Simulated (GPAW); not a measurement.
# NiSe (Sederholmite) (P1) in GPAW: single point with PBE

Aim: the single point of NiSe (Sederholmite) with PBE.

Program: GPAW 26.7.0. These are calculated values, not measurements. Logs are shortened: lines on timing, memory, paths and dates and some standing lists are left out, and cuts for length are marked. The log counts tension as positive stress, the text compression.

## Step 1: The cell of the first run

The typed cell holds 4 atoms: a = 3.661 Å, b = 3.661 Å, c = 5.356 Å, α = 90.00°, β = 90.00°, γ = 120.00°.

## Step 2: Single point, PBE, collinear spin, ferromagnetic start (atoms moved at random, drawn with an rms of 0.05 Å)

Contents of run.py:

```python
from ase.dft.bandgap import bandgap
from ase.io import read, write
from ase.units import GPa
from gpaw import GPAW, PW

atoms = read('POSCAR')
atoms.set_initial_magnetic_moments([0.0, 0.0, 1.0, 1.0])

calc = GPAW(mode=PW(600),
            xc='PBE',
            kpts={'size': (8, 8, 5), 'gamma': True},
            occupations={'name': 'fermi-dirac', 'width': 0.05},
            nbands=39,
            convergence={'density': 1e-05, 'energy': 1e-05},
            maxiter=150,
            txt='gpaw.txt')
atoms.calc = calc
energy = atoms.get_potential_energy()
forces = atoms.get_forces()
stress = atoms.get_stress()
calc.write('gs.gpw')
write('result.traj', atoms)
print(f'Energy: {energy:.6f} eV')
print('Forces (eV/A):')
print(forces.round(4))
print('Stress (GPa):', (stress / GPa).round(3))
print('Moments:', calc.get_magnetic_moments().round(3))
print('Fermi level:', round(calc.get_fermi_level(), 4), 'eV')
print(f'Gap: {bandgap(calc)[0]:.4f} eV, direct: {bandgap(calc, direct=True)[0]:.4f} eV')
```

Contents of POSCAR:

```
NiSe
1.0
    3.6613000000      0.0000000000      0.0000000000
   -1.8306500000      3.1707788109      0.0000000000
    0.0000000000      0.0000000000      5.3562000000
Se Ni
2 2
Direct
    0.6670010000      0.3328980000      0.7505630000
    0.3473930000      0.6744140000      0.2462900000
   -0.0067480000     -0.0083290000      0.4905640000
    0.0139380000      0.0096500000      0.0001030000
```

Potentials or basis: GPAW PAW data sets (gpaw-data 1.2.1), pw.

Launch:

```
OMP_NUM_THREADS=1 python run.py
```

gpaw.txt:

```text
__  _  _
 | _ |_)|_||  |
 |__||  | ||/\| - 26.7.0

Input parameters:
  mode=PW(ecut=600.0),
  convergence={'density': 1e-05, 'energy': 1e-05},
  kpts=MonkhorstPack(size=(8, 8, 5), gamma=True),
  maxiter=150,
  nbands=39,
  occupations=Occupations(name='fermi-dirac', width=0.05),
  xc=XC(name='PBE')

Diagonalizing LCAO Hamiltonian
Converting LCAO to pw mode

            Se

       NiSe

       Ni

Atoms  # Å, Bohr magnetons
|   | symbol |         x |         y |        z |    initial magnetic moments |
|---|--------|-----------|-----------|----------|-----------------------------|
| 0 |     Se |  1.832671 |  1.055546 | 4.020166 | ( 0.0000,  0.0000,  0.0000) |
| 1 |     Se |  0.037294 |  2.138418 | 1.319178 | ( 0.0000,  0.0000,  0.0000) |
| 2 |     Ni | -0.009459 | -0.026409 | 2.627559 | ( 0.0000,  0.0000,  1.0000) |
| 3 |     Ni |  0.033365 |  0.030598 | 0.000552 | ( 0.0000,  0.0000,  1.0000) |

Unit cell  # Å
| periodic |         x |        y |        z |  lengths |     angles |
|----------|-----------|----------|----------|----------|------------|
|      yes |  3.661300 | 0.000000 | 0.000000 | 3.661300 |  90.000000 |
|      yes | -1.830650 | 3.170779 | 0.000000 | 3.661300 |  90.000000 |
|      yes |  0.000000 | 0.000000 | 5.356200 | 5.356200 | 120.000000 |

Number of symmetries: 1
Symmetry operations  # r_c * U_cc + t_c -> r_c
|   | kind |            matrix            |
|---|------|------------------------------|
| 0 |  E   |  1, 0, 0,  0, 1, 0,  0, 0, 1 |

BZ-sampling:
  Number of BZ points: 320
  Number of IBZ points: 162

  Monkhorst-Pack size: [8, 8, 5]
  Monkhorst-Pack shift: [0.0625, 0.0625, 0.0]

K-points  # in reciprocal-cell coordinates
|     |                                coordinates |     weight |
|-----|--------------------------------------------|------------|
|   0 | (  0.00000000,   0.00000000,   0.00000000) | 0.00312500 |
|   1 | (  0.00000000,   0.00000000,   0.20000000) | 0.00625000 |
|   2 | (  0.00000000,   0.00000000,   0.40000000) | 0.00625000 |
|   3 | (  0.00000000,   0.12500000,  -0.40000000) | 0.00625000 |
|   4 | (  0.00000000,   0.12500000,  -0.20000000) | 0.00625000 |
|   5 | (  0.00000000,   0.12500000,   0.00000000) | 0.00625000 |
|   6 | (  0.00000000,   0.12500000,   0.20000000) | 0.00625000 |
|   7 | (  0.00000000,   0.12500000,   0.40000000) | 0.00625000 |
|   8 | (  0.00000000,   0.25000000,  -0.40000000) | 0.00625000 |
|   9 | (  0.00000000,   0.25000000,  -0.20000000) | 0.00625000 |
| ... |                                            |            |
| 161 | (  0.50000000,   0.50000000,   0.40000000) | 0.00625000 |

Plane wave coefficients: 2098
Cutoff: 600.0 eV

Spin-components: 2 (collinear spins)
Bands:           39
Projectors:      22
Spin-degeneracy: 1
Datatype:        complex128

Parallelization:
  kpt:    1
  domain: 1
  band:   1

Density:
  Valence electrons: 44.0
  Components: 2
  Grid points: [21 21 32]
  Charge: 0.0  # |e|

Potential:
  Grid points: [21 21 32]

species:
  Se:
    name:    Selenium
    Z:       34.0
    valence: 6
    core:    28
    charge:  0.0  # [|e|]
    compensation charges:
      type: gauss
      rc: 0.27  # [Å]
      lmax: 2
    cutoffs:
      filter: 1.77  # [Å]
      core: 2.67  # [Å]
    projectors
    | kind |    occ | energy [eV] | rcut [Å] |
    |------|--------|-------------|----------|
    |   4s |  2.000 |     -17.277 |    0.847 |
    |   4p |  4.000 |      -6.512 |    1.005 |
    |    s |        |       9.935 |    0.847 |
    |    p |        |      20.699 |    1.005 |
    |    d |        |       0.000 |    0.847 |

    Using partial waves for Se as LCAO basis

  Ni:
    name:    Nickel
    Z:       28.0
    valence: 16
    core:    12
    charge:  0.0  # [|e|]
    compensation charges:
      type: gauss
      rc: 0.36  # [Å]
      lmax: 2
    cutoffs:
      filter: 2.14  # [Å]
      core: 1.98  # [Å]
    projectors
    | kind |    occ | energy [eV] | rcut [Å] |
    |------|--------|-------------|----------|
    |   4s |  2.000 |      -5.642 |    1.164 |
    |   3p |  6.000 |     -71.394 |    1.207 |
    |   4p |  0.000 |      -1.226 |    1.207 |
    |   3d |  8.000 |      -8.875 |    1.138 |
    |    s |        |      21.570 |    1.164 |
    |    d |        |      18.337 |    1.138 |

    Using partial waves for Ni as LCAO basis

Reference energy: -214943.061156  # eV

eigensolver:
  PPCG
  Converge bands: occupied
  niter=2

density mixing:
  MSR1-Mixer
  Pratt-step length: 0.05
  Maximum mixing coefficient: 0.75
  Old densities: 10
  SVD Regularization: 0.005
  Good broyden scale: 1.0
  Trust region scale: 1.0
  Backstep threshold: 4.0
  History deletion threshold: 6.0
  Fourier metric: weight=20.0, sigma=0.015

occupation numbers:
  Fermi-Dirac:
    width: 0.0500  # eV

poisson solver:
  ecut: 4800.0  # eV

xc functional:
  name: PBE with 2 nearest neighbor stencil

convergence criteria:
- Maximum integral of absolute [dens]ity change: 1e-05 electrons / valence electron
- Maximum [total energy] change in last 3 cyles: 1e-05 eV / valence electron
- Maximum integral of absolute [eigenst]ate change: 4e-08 eV^2 / valence electron
maximum number of iterations: 150

SCF iterations
|iter     | |      energy | eigst |  dens |  magmom |
|---------|-|-------------|-------|-------|---------|
|iter:   1| |  -24.177638 | +0.50 |       |  +2.0011|
|iter:   2| |  -22.953035 | -1.19 | -0.91 |  +1.9185|
|iter:   3| |  -22.174993 | -1.99 | -1.05 |  +1.6055|
|iter:   4| |  -22.248788 | -3.28 | -1.40 |  +1.3337|
|iter:   5| |  -22.484361 | -2.69 | -1.48 |  +0.7997|
|iter:   6| |  -22.370525 | -2.81 | -1.49 |  +0.4099|
|iter:   7| |  -22.373986 | -3.71 | -1.91 |  +0.1626|
|iter:   8| |  -22.376109 | -3.99 | -2.17 |  +0.0521|
|iter:   9| |  -22.376852 | -4.17 | -2.56 |  +0.0108|
|iter:  10| |  -22.376399 | -4.77 | -2.82 |  +0.0059|
|iter:  11| |  -22.376449 | -5.87 | -3.28 |  +0.0054|
|iter:  12| |  -22.376456c| -6.84 | -3.96 |  +0.0022|
|iter:  13| |  -22.376457c| -7.80c| -4.37 |  +0.0010|
|iter:  14| |  -22.376457c| -7.76c| -4.58 |  -0.0002|
|iter:  15| |  -22.376457c| -7.94c| -4.65 |  -0.0011|
|iter:  16| |  -22.376457c| -8.18c| -4.44 |  -0.0009|
|iter:  17| |  -22.376457c| -8.16c| -4.63 |  -0.0001|
|iter:  18| |  -22.376457c| -8.12c| -5.23c|  +0.0001|

Converged in 18 steps
Energy contributions relative to reference atoms: (reference = -214943.061156)

Energy contributions:
  Kinetic:          32.730058
  Coulomb:         -25.988540
  Zero:              0.145125
  External:          0.000000
  Xc:              -29.253341
  Entropy:          -0.019519
  Spinorbit:         0.000000
  ----------------------------
  Free energy:     -22.386217
  Extrapolated:    -22.376457

dipole moment: (0.278531, 0.098131, -10.794288)  # |e|*Ang

Total magnetic moment: (0.000000, 0.000000, 0.000070)

Local magnetic moments
|        x |        y |        z |
|----------|----------|----------|
| 0.000000 | 0.000000 | 0.000007 |  # Se   0
| 0.000000 | 0.000000 | 0.000011 |  # Se   1
| 0.000000 | 0.000000 | 0.000045 |  # Ni   2
| 0.000000 | 0.000000 | 0.000011 |  # Ni   3

Fermi level: 8.622
Eigenvalues  # (at kpt = [0.000, 0.000, 0.000])
| band index |      eig [eV] | occ [0-1] |      eig [eV] | occ [0-1] |
|------------|---------------|-----------|---------------|-----------|
|          0 |       -55.026 |     1.000 |       -55.026 |     1.000 |
|        ... |               |           |               |           |
|         14 |         6.552 |     1.000 |         6.552 |     1.000 |
|         15 |         6.558 |     1.000 |         6.558 |     1.000 |
|         16 |         7.100 |     1.000 |         7.100 |     1.000 |
|         17 |         7.227 |     1.000 |         7.227 |     1.000 |
|         18 |         7.406 |     1.000 |         7.406 |     1.000 |
|         19 |         7.455 |     1.000 |         7.455 |     1.000 |
[... 8 lines left out ...]
|         28 |        18.184 |     0.000 |        18.184 |     0.000 |
|         29 |        18.367 |     0.000 |        18.367 |     0.000 |
|        ... |               |           |               |           |
|         38 |        21.944 |     0.000 |        21.944 |     0.000 |

No gap
No difference between direct/indirect transitions

Forces  # eV/Ang
|        x |        y |        z |
|----------|----------|----------|
|  0.09302 |  0.05412 | -0.13662 |  # Se   0
| -0.16282 | -0.12590 |  0.02194 |  # Se   1
|  0.10143 |  0.10739 |  0.28020 |  # Ni   2
| -0.03163 | -0.03561 | -0.16553 |  # Ni   3

Stress tensor  # eV/Ang^3
|         x |         y |         z |
|-----------|-----------|-----------|
| -0.011474 | -0.001145 | -0.000388 |
| -0.001145 | -0.009932 | -0.000172 |
| -0.000388 | -0.000172 |  0.008130 |

# Writing to gs.gpw (mode='')
```

Run time: 14 min. Hardware: 1 thread of Arm Neoverse V1, shared host; peak memory 0.68 GiB.

What came out:

- Free energy: -22.3862 eV
- Pressure: 0.7 GPa
- Largest force: 0.317 eV/Å
- Band gap on the k mesh: none (metal or under the smearing width)
- Net moment: 0.00 μB per cell

Forces on the atoms (eV/Å):
```
Se   0.093  0.054 -0.137
Se  -0.163 -0.126  0.022
Ni   0.101  0.107  0.280
Ni  -0.032 -0.036 -0.166
```

Stress tensor (GPa, compression positive):
```
 1.84  0.18  0.06
 0.18  1.59  0.03
 0.06  0.03 -1.30
```

Levels at points of the mesh, in eV from the Fermi level:
Spin up:
| k point | band 20 | band 21 | band 22 | band 23 | band 24 | band 25 |
| --- | --- | --- | --- | --- | --- | --- |
| (0.00, 0.00, 0.00) | -1.17 | -0.28 | -0.05 | 1.51 | 1.60 | 2.93 |
| (0.00, 0.50, 0.00) | -1.30 | -1.23 | -0.88 | 0.60 | 1.80 | 4.21 |
| (0.50, 0.00, 0.00) | -1.29 | -1.26 | -0.89 | 0.66 | 1.74 | 4.24 |
| (0.50, 0.50, 0.00) | -1.30 | -1.24 | -0.88 | 0.61 | 1.79 | 4.22 |
Spin down:
| k point | band 20 | band 21 | band 22 | band 23 | band 24 | band 25 |
| --- | --- | --- | --- | --- | --- | --- |
| (0.00, 0.00, 0.00) | -1.17 | -0.28 | -0.05 | 1.51 | 1.60 | 2.93 |
| (0.00, 0.50, 0.00) | -1.30 | -1.23 | -0.88 | 0.60 | 1.80 | 4.21 |
| (0.50, 0.00, 0.00) | -1.29 | -1.26 | -0.89 | 0.66 | 1.74 | 4.24 |
| (0.50, 0.50, 0.00) | -1.30 | -1.24 | -0.88 | 0.61 | 1.79 | 4.22 |

Caveat: the stock nickel data set gives pressures a few GPa off other programs; the run has no moments, though such compounds are often magnetic; a magnetic state may lie lower.
